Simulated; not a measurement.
# Cu (Fm-3m): a series of runs, part 3 of 3

Earlier steps stand in the parts before.

## Step 5: Relaxation of cell and atoms, B3LYP

Input file input.yaml:

```yaml
crystal:
  lattice:
    - [0.0, 1.8075, 1.8075]
    - [1.8075, 0.0, 1.8075]
    - [1.8075, 1.8075, 0.0]
  atoms:
    - { symbol: Cu, position: [0.0, 0.0, 0.0] }
hamiltonian:
  xc: b3lyp
  pseudopotentials: { kind: paw }
kpoints:
  mp_grid: { grid: [7, 7, 7] }
scf:
  occupations: { method: fermi_dirac, width: 0.05 }
output:
  forces: true
  stress: true
  write_density: true
  write_potential: true
  elf: true
  volumetric_format: npy
relax:
  f_tol: 0.01
  max_steps: 40
  cell: { stress_tol: 0.05 }
```

Potentials or basis: built-in PAW.

The run is started by

```console
$ dft run input.yaml --threads 2 --pin off --max-ram 5632MiB --backend cpu --events-out ev --progress --plain --runs-dir out
```

What it wrote:

```text
Warning: RAYON_NUM_THREADS=2 ignored (pool sized by the plan → 2); use --threads N
Engine: dft, x86_64-unknown-linux-gnu
Pseudopotentials: kind: paw
Pseudopotential: Cu, paw, valence charge 19, recommended cutoff 420 eV (normal), Cu.paw
Functional definition: B3LYP
  parameter a0 = 0.2
  parameter ax = 0.72
  parameter ac = 0.81
  exchange = (1 - a0 - ax)*slater_x + ax*b88_x + a0*exact_x
  correlation = (1 - ac)*vwn_rpa_c + ac*lyp_c
Crystal: 1 atoms, lattice volume = 11.810 Å³
Basis set: ecut = 420 eV, 259 PW (Γ), exchange–correlation on 36×36×36 points (8 copies of the dense FFT grid, shifted against one another)
Bands: 14, of which v1, the nominal top of the filled ones, is band 10 counted from 1 (9 counted from 0)
Symmetry: 48 space group operations
Space group: Fm-3m (ITA 225), of the structure as read, at distance tolerance 2.3e-5 Å
k-points: 20 of 343
Non-local potential: Cu, projectors of the file, l = 0: 3, l = 1: 2, l = 2: 3, l = 3: 1
PAW form: soft (Blöchl's): semilocal exchange-correlation on the pseudo side does not see the compensation charge
PAW frozen core: Cu, regenerated for the run's functional, and the local potential with it (the file was generated under x = pbe(κ = 0.804, μ = 0.2195149727645171), c = pbe(β = 0.06672455060314922))
PAW one-centre angular grid: Cu, 590 points (default); XC on 64 Gauss nodes
Initial density: superposition of atomic densities (neutral atoms: chi_scale 0, normalization atom), corrected by the library's trained network
Initial wavefunctions: pseudopotential atomic-orbital guess
Functional: x = 0.1 slater + 0.9 b88, c = 0.19 vwn_rpa + 0.81 lyp, warm-up for x = 0.08 slater + 0.72 b88 + 0.2 exact, c = 0.19 vwn_rpa + 0.81 lyp
SCF iter   1: F=—  HF=-6632.400755 eV  |F-HF|=—  |Δ(HF+E_count)|=         —  Δρ=2.17e-2  dr2=3.87e-2  ethr=1.77e-3  ⟨swp⟩=7.2  Hψ=1251  notcnv=0
preconditioner: auto → none  [insulator: Δε(μ)=0.887 eV  Ē_g=17.253 eV  σ=0.050 eV  W_gap=0.58  n_scr=0 (ndim 8)  ℏωp=35.8 eV  f_vac=0.000  D(μ)=0.17/eV (n_scr^D=0)]
iter 2 solved again at ethr=5.00e-6 eV; its pass at ethr=2.04e-4 eV (dr2=9.49e-4 eV) is discarded
SCF iter   2: F=—  HF=-6632.394197 eV  |F-HF|=—  |Δ(HF+E_count)|=   6.56e-3  Δρ=3.37e-3  dr2=8.55e-4  ethr=5.00e-6  ⟨swp⟩=3.1  Hψ=1158  notcnv=0
eigensolver tolerance schedule: the retry pair's looser diagonalisation over-reported the residual by 0.11 of it (diagonalisation noise at 0.11 of the residual, at the tolerance the schedule requests for it); recorded, not acted on — ethr = c·dr2/N_el stays at c = 1.0e-1
SCF iter   3: F=—  HF=-6632.394113 eV  |F-HF|=—  |Δ(HF+E_count)|=   8.39e-5  Δρ=2.21e-3  dr2=4.78e-4  ethr=4.50e-6  ⟨swp⟩=3.0  Hψ=566  notcnv=0
SCF iter   4: F=—  HF=-6632.394108 eV  |F-HF|=—  |Δ(HF+E_count)|=   4.51e-6  Δρ=1.43e-4  dr2=1.06e-6  ethr=2.52e-6  ⟨swp⟩=2.0  Hψ=474  notcnv=0
SCF iter   5: F=—  HF=-6632.394110 eV  |F-HF|=—  |Δ(HF+E_count)|=   1.87e-6  Δρ=1.64e-5  dr2=1.05e-8  ethr=5.59e-9  ⟨swp⟩=4.0  Hψ=710  notcnv=0
SCF iter   6: F=—  HF=-6632.394110 eV  |F-HF|=—  |Δ(HF+E_count)|=   2.75e-9  Δρ=2.24e-6  dr2=2.25e-10  ethr=5.51e-11  ⟨swp⟩=3.8  Hψ=699  notcnv=0
SCF iter   7: F=-6632.394110 eV  HF=-6632.394110 eV  |F-HF|=1.82e-12  |Δ(HF+E_count)|=  5.15e-10  Δρ=2.29e-7  dr2=3.40e-12  ethr=1.18e-12  ⟨swp⟩=3.0  Hψ=582  notcnv=0
SCF 1 converged in 7 iterations: F = -6632.394110 eV  dr2 = 3.40e-12
Initial density: handed on by an earlier stage of this run
Initial wavefunctions: those handed on with the density
[... 170 lines left out ...]
SCF iter   3: F=—  HF=-6632.162776 eV  |F-HF|=—  |Δ(HF+E_count)|=   3.99e-4  Δρ=2.81e-4  dr2=4.36e-6  ethr=1.28e-8  ⟨swp⟩=3.6  Hψ=613  notcnv=0
iter 4 solved again at ethr=5.43e-11 eV; its pass at ethr=1.28e-8 eV (dr2=1.03e-8 eV) is discarded
SCF iter   4: F=—  HF=-6632.162787 eV  |F-HF|=—  |Δ(HF+E_count)|=   1.10e-5  Δρ=5.45e-5  dr2=1.94e-8  ethr=5.43e-11  ⟨swp⟩=2.6  Hψ=1160  notcnv=0
SCF iter   5: F=—  HF=-6632.162790 eV  |F-HF|=—  |Δ(HF+E_count)|=   3.25e-6  Δρ=4.50e-6  dr2=1.01e-8  ethr=5.43e-11  ⟨swp⟩=3.0  Hψ=579  notcnv=0
SCF iter   6: F=—  HF=-6632.162790 eV  |F-HF|=—  |Δ(HF+E_count)|=  2.91e-10  Δρ=6.57e-7  dr2=8.78e-9  ethr=7.92e-12  ⟨swp⟩=2.5  Hψ=486  notcnv=0
SCF iter   7: F=—  HF=-6632.162790 eV  |F-HF|=—  |Δ(HF+E_count)|=   2.27e-7  Δρ=2.11e-6  dr2=4.95e-10  ethr=1.27e-12 (applied; sched 1.00e-12)  ⟨swp⟩=4.0  Hψ=984  notcnv=0
SCF iter   8: F=-6632.162794 eV  HF=-6632.162790 eV  |F-HF|=3.58e-6  |Δ(HF+E_count)|=   1.58e-9  Δρ=1.30e-6  dr2=1.68e-10  ethr=1.00e-12  ⟨swp⟩=4.0  Hψ=766  notcnv=0
SCF 15 stopped early in 8 iterations: F = -6632.162794 eV  dr2 = 1.68e-10
hybrid outer 1: dexx = +1.731e-6 eV, tail = 4.37e-8 eV
Frozen-core exchange: fock
SCF iter   1: F=—  HF=-6632.162795 eV  |F-HF|=—  |Δ(HF+E_count)|=         —  Δρ=6.46e-6  dr2=3.25e-9  ethr=1.15e-9  ⟨swp⟩=7.9  Hψ=913  notcnv=0
preconditioner: auto → none  [insulator: Δε(μ)=1.517 eV  Ē_g=19.047 eV  σ=0.050 eV  W_gap=0.58  n_scr=0 (ndim 8)  ℏωp=34.8 eV  f_vac=0.000  D(μ)=0.17/eV (n_scr^D=0)]
SCF iter   2: F=—  HF=-6632.162795 eV  |F-HF|=—  |Δ(HF+E_count)|=   1.92e-9  Δρ=1.66e-6  dr2=3.68e-11  ethr=1.68e-11  ⟨swp⟩=3.0  Hψ=584  notcnv=0
SCF iter   3: F=-6632.162795 eV  HF=-6632.162795 eV  |F-HF|=9.09e-13  |Δ(HF+E_count)|=   1.20e-9  Δρ=1.90e-7  dr2=5.67e-12  ethr=1.00e-12  ⟨swp⟩=2.6  Hψ=489  notcnv=0
SCF 16 converged in 3 iterations: F = -6632.162795 eV  dr2 = 5.67e-12
  Residual-converged pass: ⟨swp⟩=4.0  Hψ=841  notcnv=0  max |occ|·‖R‖ = 9.9e-9 eV (tolerance 1.0e-8 eV)  dr2=5.98e-12  dr2_onsite=1.87e-12  max |Δocc| = 6.8e-16
hybrid outer 2: dexx = +2.265e-10 eV, tail = 2.68e-11 eV, Δε = 1.58e-4 eV (about 7.50e-6 eV left of the loop's levels)
relax step   5: F+E_penalty+E_count = -6632.16279534 eV  Δ(F+E_penalty+E_count) = -6.376e-4 eV  max|allowed force component| = 0.000e0 eV/Å  Δτ_max = 0.0000 Å  P = -0.047 GPa  Ω = 12.530 Å³  stress off target by 4.69e-2 GPa  SCF on the basis re-selected at this cell (its energy is not comparable with the rows above)  (11 SCF iters)
basis re-selected at this cell: Δ(F+E_penalty+E_count) = -6.376e-4 eV, ΔP = -0.075 GPa vs the last step (what re-selecting the basis moved, of the pressure what is left beyond the Pulay correction that the steps carried, after the strain that the cell walked since its last selection, with what the two solves' SCF thresholds leave and, on support functions, any second-order correction that the steps lacked; it is no measure of the basis error at this ecutwfc). This SCF's stress stands 4.69e-2 GPa from its target on what of the cell is left free (relax.cell.stress_tol is 5.00e-2 GPa) and its largest allowed force component is 0.00e0 eV/Å (relax.f_tol is 1.00e-2 eV/Å): within both
hybrid SCF converged: 2 outer / 11 inner (+0 warm-up), last move |dexx| = 2.27e-10 eV, tail = 2.68e-11 eV
Stability not checked: this state was not tested for a lower state beside it, because the functional holds exact exchange (a hybrid, or Hartree-Fock), whose exchange loop this test does not read (fock_operator; see scf.lower_state_search)
Free energy (F): -6632.162795 eV
Frozen-core exchange: fock
Harris-Foulkes:  -6632.162795 eV  (|F-HF|=9.09e-13)
Internal energy: -6632.161606 eV  (E = F + TS)
E sigma→0 (E₀):  -6632.162200 eV
Entropy (-TS):   -0.001190 eV (-1.190 meV/atom)
Fermi energy:    16.030926 eV
--- Per-component energies (eV) ---
  E_band       = -427.032125
  E_kinetic    = 301.119763
  E_local      = -4180.962232  (includes V_loc(G=0)·N_el)
  E_nonlocal   = 396.803866
  E_hartree    = 1851.868161
  E_xc         = -72.357799
  E_vxc        = -92.729847  (∫ρ·V_xc dr)
  E_exx        = -93.423332  (= α·E_x^exact, valence–valence)
  E_paw        = -1602.950495  (= ΣΔE_a)
  E_vpaw       = -368.153763  (= ΣTr[D̂ρ^β])
  E_aug_tail   = 0.000283  (compensation charges beyond the density's cutoff)
  E_ewald      = -3232.107056
  E_core_change = -0.152765  (= ΣΔE_core)
  E_smearing   = -0.001190  (= −TS)
  E_closure    = -0.000000  (closes the sum)
  Σ components = -6632.162795   (vs F -6632.162795, Δ=-9.09e-13)
--- Forces (eV/Å), atoms counted from 1 ---
  atom   1  Cu     0.00000000    -0.00000000    -0.00000000
  max |Σ_I F_I| component: 2.63e-31 eV/Å
--- Stress (GPa, compression-positive) ---
       -0.046894       0.000000       0.000000
        0.000000      -0.046894       0.000000
        0.000000      -0.000000      -0.046894
  P = ⅓ Tr σ = -0.0469 GPa (-0.469 kbar)
--- Band table (eV; the first three rows and the last of 20) ---
  k-point 0: bands = ["-101.7583", "-57.9200", "-57.9200", "-57.9200", "5.5612", "11.1581", "11.1581", "11.1581", "11.9002", "11.9002", "39.1974", "41.2272"]
  k-point 1: bands = ["-101.7559", "-57.9380", "-57.9231", "-57.9231", "6.3480", "11.0463", "11.2731", "11.2731", "11.8821", "11.8821", "34.2647", "39.6166"]
  k-point 2: bands = ["-101.7507", "-57.9805", "-57.9304", "-57.9304", "8.2972", "11.1795", "11.2664", "11.2664", "12.1323", "12.1323", "27.1374", "38.6648"]
  k-point 19: bands = ["-101.7422", "-57.9926", "-57.9865", "-57.9567", "10.1824", "10.4986", "11.0504", "11.9344", "12.6428", "21.3652", "21.9202", "24.5842"]
  guard bands above this table: 2 of the run's 14 bands. The solve was not asked for them (output.publish_guard_bands: true or output.eigenvalues: true publishes all)
--- Relaxed structure (4 steps of the walk, 4 accepted, 1 SCFs on fresh bases) ---
  F+E_penalty+E_count = -6632.16279534 eV   max|allowed force component| = 0.000e0 eV/Å   (the final SCF, on the basis selected at the relaxed cell)
  cell:  # Å, volume = 12.5299 Å³
    - [-2.73876246768138e-34, 1.843484746314544, 1.843484746314544]
    - [1.843484746314544, -6.990213507628639e-34, 1.843484746314544]
    - [1.843484746314544, 1.843484746314544, -2.3406865276114125e-34]
  atoms:
    - { symbol: Cu, position: [0.0, 0.0, 0.0] }
```

rho_z.tsv:

```text
# z_ang	rho[e/angstrom^3]
# format = dft-planar-average/11
# lattice	-0.000000000	1.843484746	1.843484746
# lattice	1.843484746	-0.000000000	1.843484746
# lattice	1.843484746	1.843484746	-0.000000000
# sites	1
# site	29	0.000000000	0.000000000	0.000000000
0.000000	4.545003e0
0.144838	4.054390e0
0.289676	2.929389e0
0.434514	1.806344e0
0.579351	1.030098e0
0.724189	5.935193e-1
[... 10 lines left out ...]
2.317405	2.929389e0
2.462243	4.054390e0
```

Run time: 27 s. Hardware: 2 threads of Intel Xeon 6975P-C (Granite Rapids), shared host; peak memory 0.68 GiB.

Results:

```yaml
Free_energy: -6632.1628 eV
Relaxed_volume: 12.53 Å³/atom
Relaxed_cell: a = 2.607 Å, b = 2.607 Å, c = 2.607 Å, α = 60.00°, β = 60.00°, γ = 60.00°
Space_group_after_relaxing_to_0.05_Å: Fm-3m (No. 225)
Energy_gained_by_relaxing: 16.3 meV/atom
Ionic_steps: 5
Pressure_after_relaxing: 0.0 GPa
Band_gap_on_the_k_mesh: none (metal or under the smearing width)
```

Step by step:
```csv
step,energy change (eV),largest force (eV/Å),volume (Å³)
1,0.0000,0.0000,11.81
2,-0.0112,0.0000,12.13
3,-0.0156,0.0000,12.49
4,-0.0157,0.0000,12.53
5,-0.0163,0.0000,12.53
```

Final structure:
```xyz
1
Lattice="0.0000 1.8435 1.8435 1.8435 0.0000 1.8435 1.8435 1.8435 0.0000" Properties=species:S:1:pos:R:3 pbc="T T T"
Cu    0.0000    0.0000    0.0000
```

Caveat: the k mesh is coarse (spacing up to 0.43 Å⁻¹), so the values aren't converged, least of all with exact exchange; the plane-wave basis is chosen anew once the cell has moved, so the energies of steps on either side of that aren't comparable; the PAW data sets come from PBE, with cores solved anew for the run's functional, which leaves a small shift of forces and pressure. Zero-point motion and thermal expansion aren't in these numbers.

## Step 6: The runs side by side

```csv
level,k mesh,mesh quality,gap on the mesh (eV),pressure (GPa),relaxed volume (Å³/atom)
RPBE+D4,13 × 13 × 13,not flagged,none,0.0,11.21
revPBE+D3(BJ),13 × 13 × 13,not flagged,none,0.0,10.99
revPBE+D4,13 × 13 × 13,not flagged,-,0.0,11.22
B3LYP,7 × 7 × 7,coarse,none,0.0,12.53
```

Alike in all rows: task relaxation of cell and atoms; potentials or basis built-in PAW; no spin polarisation; cell relaxed; cutoff (eV) 420; smearing fermi-dirac 0.05 eV.

Caveats: some runs use coarse meshes; the plane-wave basis is chosen anew once the cell has moved, so the energies of steps on either side of that aren't comparable; the PAW data sets come from PBE, with cores solved anew for the run's functional, which leaves a small shift of forces and pressure; pairwise dispersion overbinds metals, which lowers pressure and volume (some runs).

Total energies depend on the potentials used, so only differences within one code and one set of settings carry meaning.
